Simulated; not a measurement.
## What DFT gives for Cs2KYF6

```
F K Y Cs
1.0
     0.00000    4.74155    4.74155
     4.74155    0.00000    4.74155
     4.74155    4.74155    0.00000
F K Y Cs
6 1 1 2
Direct
  0.77500 0.22500 0.22500
  0.22500 0.77500 0.22500
  0.22500 0.77500 0.77500
  0.77500 0.22500 0.77500
  0.22500 0.22500 0.77500
  0.77500 0.77500 0.22500
  0.50000 0.50000 0.50000
  0.00000 0.00000 0.00000
  0.25000 0.25000 0.25000
  0.75000 0.75000 0.75000
```

Single point with PBE, no spin polarisation. Cutoff 420 eV, PAW datasets, 5×5×5 Γ-centred k mesh, fermi-dirac filling (width 0.1 eV).

Task: What does the stress say?

Result: The pressure is 2.6 GPa (compression positive), so with the atoms held at these fractions the cell would first expand.

Task: What is the formation energy?

Result: -3.33 eV an atom against the elements' usual phases (free molecules for gases, crystals otherwise, with no correction for O₂ or N₂), so it is bound against them; other compounds may still compete. Relaxing would lower it.

Task: What is the band gap?

Result: The gap is 6.67 eV, direct at the points sampled.

Task: Give the Bader charges.

Result: Bader charges in e: Cs +0.91, K +0.88, Y +2.29, F -0.83. In the mean Y gives up most and F takes most.

Task: Where is the largest force?

Result: The largest is on F2 (and as large on other atoms): 0.69 eV/Å, components (0.00, 0.69, 0.00). It makes 180° with the line to a nearest neighbour, Y8 at 2.13 Å, pointing away from it.

Task: Which orbitals make up the band edges?

Result: Within 0.7 eV of the edges, the states project mainly on F p (97 %) below the gap and on Cs s (62 %) above it.

Task: What do density and ELF say about some of the short contacts?

Result: F–Y at 2.13 Å: least valence density 0.53 e/Å³ and ELF 0.14 there. K–F at 2.61 Å: least valence density 0.13 e/Å³ and ELF 0.04 there, a closed-shell (ionic or weak) contact. Cs–F at 3.36 Å: least valence density 0.05 e/Å³ and ELF 0.02 there, a closed-shell (ionic or weak) contact. Both are smooth PAW fields, read partly inside the augmentation spheres.

Origin: a database entry at a rescaled volume.

Timing: the run behind this (10 atoms in its input) took 1.8 min (wall time) on one thread (processor not recorded). The program was a development build.
